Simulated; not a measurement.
Runs of the program on NiO2. The structure is monoclinic, space group C2/m (No. 12). Conventional cell: a = 4.875 Å, b = 2.814 Å, c = 4.802 Å, α = 90.00°, β = 109.55°, γ = 90.00°. Ni (site symmetry 2/m) has 6 O at 1.92 to 1.95 Å as nearest neighbours. Around O (site symmetry m) lie 3 Ni at 1.92 to 1.95 Å.

```tsv
task	level	U	k mesh	cutoff (eV)	smearing	points for each segment of the path	hubbard projectors	double counting	gap on the mesh (eV)	pressure (GPa)	moment (μB)	largest force (eV/Å)
band structure	PBEsol	-	11 × 11 × 6	420	fermi-dirac 0.05 eV	14	-	-	0.67	-17.4	0.00	2.12
band structure	PBEsol+U	Ni d U = 1 eV	11 × 11 × 6	420	fermi-dirac 0.05 eV	14	ortho-atomic (the default)	fll (the default)	0.84	-17.3	0.00	2.08
band structure	PBEsol+U	Ni d U = 4 eV	11 × 11 × 6	420	fermi-dirac 0.05 eV	14	ortho-atomic (the default)	fll (the default)	1.03	-16.8	0.00	1.99
band structure	PBEsol+U	Ni d U = 3 eV	11 × 11 × 6	420	fermi-dirac 0.05 eV	14	ortho-atomic (the default)	fll (the default)	1.04	-17.0	0.00	2.02
band structure	r2SCAN	-	11 × 11 × 6	500	fermi-dirac 0.05 eV	14	-	-	1.14	-18.4	0.00	2.23
band structure	PBEsol+U	Ni d U = 2 eV	11 × 11 × 6	420	fermi-dirac 0.05 eV	14	ortho-atomic (the default)	fll (the default)	(b)	-17.1	0.00	2.05
band structure	PBEsol+U	Ni d U = 8 eV	11 × 11 × 6	420	fermi-dirac 0.05 eV	14	ortho-atomic (the default)	fll (the default)	none	-3.8	0.00	1.10
band structure	LDA	-	11 × 11 × 6	420	fermi-dirac 0.05 eV	14	-	-	0.60	-23.9	0.00	2.44
phonons	PBEsol	-	10 × 10 × 6	420	gaussian 0.01 eV	-	-	-	0.73	-	0.00	-
band structure	PBEsol+U	Ni d U = 5 eV	11 × 11 × 6	420	fermi-dirac 0.05 eV	14	ortho-atomic (the default)	fll (the default)	1.02	-16.6	0.00	1.96
band structure	PBEsol+U	Ni d U = 6 eV	11 × 11 × 6	420	fermi-dirac 0.05 eV	14	ortho-atomic (the default)	fll (the default)	0.30	-14.5	0.00	(a)
```

Alike in all rows: potentials or basis built-in PAW; spin collinear, ferromagnetic start; cell as given.

**Question.** Estimate the missing entries.

**Answer.** (a) 1.82; (b) 0.98.

Caveats: the PAW data sets come from PBE, with cores solved anew for the run's functional, which leaves a small shift of forces and pressure; forces of over 1 eV/Å show positions far from the minimum, so gaps and moduli don't describe the material at rest (some runs); the magnetic or orbital state may not be the lowest (some runs).

A k mesh can miss the band edges.

A gap of «none» marks a metal or a gap under the smearing width.

Not every run made on this cell is shown here.

Wall-clock times: LDA band structure (3 atoms), 22 s on one thread; r2SCAN band structure (3 atoms), 31 s on 2 threads; PBEsol band structure (3 atoms), 41 s on 2 threads; PBEsol+U band structure (7 runs, 3 atoms), 53 s to 5.7 min each on 2 threads; PBEsol phonon run, 3.4 min on 2 threads. They ran on various AMD EPYC and Intel Xeon processors. Launch command of the longest: `dft run input.yaml --threads 2 --pin off --max-ram 5632MiB --backend cpu --events-out ev --progress --plain --runs-dir out`. Each time covers all that its run computed. The hosts were shared with other jobs. The program was a development build.
